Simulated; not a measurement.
# HfB2 under changes of volume

One of the cells (9.905 Å³/atom); the others are scaled copies at fixed shape and fractional positions:

```
CELL_PARAMETERS angstrom
3.14000 0.00000 0.00000
-1.57000 2.71932 0.00000
0.00000 0.00000 3.48000
ATOMIC_POSITIONS crystal
Hf 0.00000 0.00000 0.00000
B 0.66667 0.33333 0.50000
B 0.33333 0.66667 0.50000
```

| Property | Result |
| --- | --- |
| Program | unnamed code |
| Functional | r2SCAN |
| Potentials or basis | all-electron LAPW, scalar-relativistic |
| Cutoff | 260 eV (chosen from the basis error) |
| Basis error allowed | 0.002 eV/atom |
| k mesh | 10 × 10 × 8 |
| Occupations | fermi-dirac, width 0.05 eV |
| Spin | no spin polarisation |

```tsv
volume (Å³/atom)	energy over the lowest point (meV/atom)	pressure (GPa)
9.311	29.05	17.2
9.509	11.95	10.7
9.707	?	?
9.905	0.00	-0.6
10.103	3.83	-5.5
10.301	13.39	-9.9
10.499	28.16	-13.9
```

Q: What does the run at 9.707 Å³/atom give?

A: Energy over the lowest point 2.49 meV/atom; pressure 4.7 GPa.

Worked out: A Birch-Murnaghan fit of order 3 (a polynomial in V^(-2/3)) to the other rows has its minimum at 9.88 Å³/atom with B0 = V·E''(V) = 258 GPa and B' = 3.8 at fixed shape and positions, which overstates the stiffness. It gives 2.50 meV/atom at 9.707 Å³/atom, against the run's 2.49, and -dE/dV = 4.7 GPa, against 4.7.

Energies are extrapolated to zero smearing.

The runs don't all hold the same shells in valence.

Timing: 7 timed runs behind this (r2SCAN single point; inputs of 3 atoms) took 7.2 to 8.8 s of wall time each (median 7.8 s), on 2 threads of Arm Neoverse V2. Launch command: `dft run input.yaml --threads 2 --pin off --max-ram 8192MiB --backend cpu --events-out ev --progress --plain --runs-dir out`. The hosts were shared, so the times are rough. The program was a development build.
